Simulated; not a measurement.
# CuO (Tenorite): equation of state with r2SCAN

CuO (Tenorite):

```
Cu O
1.0
     2.34185   -1.71130    0.00000
     2.34185    1.71130    0.00000
    -0.85003    0.00000    5.05787
Cu O
2 2
Direct
  0.50000 0.00000 0.50000
  0.00000 0.50000 0.00000
  0.41840 0.58160 0.75000
  0.58160 0.41840 0.25000
```

* Program: an electronic-structure code
* Task: equation of state
* Functional: r2SCAN
* Potentials or basis: built-in PAW
* Cutoff: 500 eV
* Density cutoff: 2000 eV
* k mesh: 10 × 10 × 5
* Occupations: fermi-dirac, width 0.05 eV
* Spin: no spin polarisation

```yaml
Equilibrium_volume: 10.06 Å³/atom
Bulk_modulus_at_fixed_shape_and_positions: 187 GPa
Pressure_derivative_of_the_bulk_modulus: 4.6
```

Energy against volume, from the lowest point:
```
volume (Å³/atom)  energy (meV/atom)
           9.527              18.20
           9.730               6.59
           9.932               0.73
          10.135               0.00
          10.338               3.85
          10.540              11.80
          10.743              23.41
```

All runs of the series together: 78 s on 2 threads of Arm Neoverse V1, on a shared host.

Caveat: the cell was scaled at fixed shape and fractional positions, which overstates the stiffness of a crystal with free parameters, most of all of layers and chains; the PAW data sets were made with another functional, which shifts forces and pressure a little; the run has no spin polarisation.
